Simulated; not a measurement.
**LuF3 (P-3m1): exact exchange against the cheap answer**

The task here is to estimate one member of a computed series from the others.

Computed with an electronic-structure code (DFT at several levels, plane waves, PAW, unless a step's input says otherwise).

2 further runs of the same task are left out: 1 that didn't finish, 1 set aside as unsound or not needed.

### The system as given

It takes space group P-3m1 (No. 164, trigonal). Conventional cell: a = 3.806 Å, b = 3.806 Å, c = 4.229 Å, α = 90.00°, β = 90.00°, γ = 120.00°. Around F (site symmetry 3m) lie 3 Lu at 2.26 Å. Around F (site symmetry -3m) lie 2 Lu at 2.11 Å. Lu (site symmetry -3m) has 8 F at 2.11 to 2.26 Å as nearest neighbours.

Coordinates:

```xyz
4
Lattice="3.8062 0.0000 0.0000 -1.9031 3.2962 0.0000 0.0000 0.0000 4.2287" Properties=species:S:1:pos:R:3 pbc="T T T"
F     0.0000    2.1975    2.6517
F     1.9031    1.0987    1.5770
F     0.0000    0.0000    0.0000
Lu    0.0000    0.0000    2.1144
```

At PBE, an earlier run found 7.85 GPa for this cell of 13.263 Å³/atom (8×8×6 mesh), mesh gap 6.85 eV. The cell is compressed at this level.

The cell stays fixed from here on.

Levels to run, all on a 4×4×4 mesh: PBE; PBE0 form (fraction 1/ε∞); HSE06 form (screening 0.15 Å⁻¹); PBE0 form (fraction 0.1); PBE0. Hardware: 4 threads of Arm Neoverse V2, shared host.

The first run:

input.yaml reads:

```yaml
crystal:
  lattice:
    - [3.8061502726, 0.0, 0.0]
    - [-1.9030751363, 3.2962228267, 0.0]
    - [0.0, 0.0, 4.2287375094]
  atoms:
    - { symbol: F, position: [0.3333333333, 0.6666666667, 0.6270647767] }
    - { symbol: F, position: [0.6666666667, 0.3333333333, 0.3729352233] }
    - { symbol: F, position: [0.0, 0.0, 0.0] }
    - { symbol: Lu, position: [0.0, 0.0, 0.5] }
basis:
  ecutwfc: 420
  ecutrho_ratio: 4
kpoints:
  mp_grid: { grid: [4, 4, 4] }
hamiltonian:
  xc: pbe
scf:
  occupations: { method: gaussian, width: 0.05 }
output:
  forces: true
  stress: true
  eigenvalues: true
  populations: true
  hubbard: { sites: [{ species: Lu, l: f }] }
  write_density: true
  write_potential: true
  elf: true
  volumetric_format: npy
```

Run with:

```console
> dft run input.yaml --threads 4 --pin off --max-ram 6144MiB --backend cpu --events-out ev --progress --plain --runs-dir out
```

Among the steps run: PBE; PBE0 form (fraction 1/ε∞); HSE06 form (screening 0.15 Å⁻¹); PBE0 form (fraction 0.1); PBE0.

One of the session's tables, all rows but one given; the rest of the session is left out.

It belongs to the step «The sweep». 

```
                          level  gap on the mesh (eV)  pressure (GPa)
                            PBE                  6.91             7.9
      PBE0 form (fraction 1/ε∞)                 12.21             3.5
HSE06 form (screening 0.15 Å⁻¹)                     ?               ?
       PBE0 form (fraction 0.1)                  8.34             6.7
                           PBE0                 10.30             5.1
```

**Question.** Estimate the row for HSE06 form (screening 0.15 Å⁻¹).

**Answer.** gap on the mesh (eV): 9.73; pressure (GPa): 5.1. In the column «gap on the mesh (eV)» it lies between PBE0 form (fraction 0.1) (8.34) and PBE0 (10.30).

Against 6.91 eV at PBE, the runs with exact exchange give 8.34 (PBE0 form (fraction 0.1)) to 12.21 eV (PBE0 form (fraction 1/ε∞)). Gaps are over this coarse mesh alone, and total energies of different levels can't be compared. The program warned that the SCF threshold is loose for the stress of this hybrid run.

Limits of these values: Warnings in the runs' records: stress scf threshold loose, stress exchange threshold loose.

Time and hardware: 6 timed runs behind this (inputs of 4 atoms) took 0.8 to 37 s of wall time each (median 11 s), on 4 threads of Arm Neoverse V2. For example: PBE single point, 0.8 s; PBE fixed-volume relaxation, 5.6 s; PBE0 single point, 12 s. This isn't a like-for-like benchmark. The machines were shared, and the program was a development build.
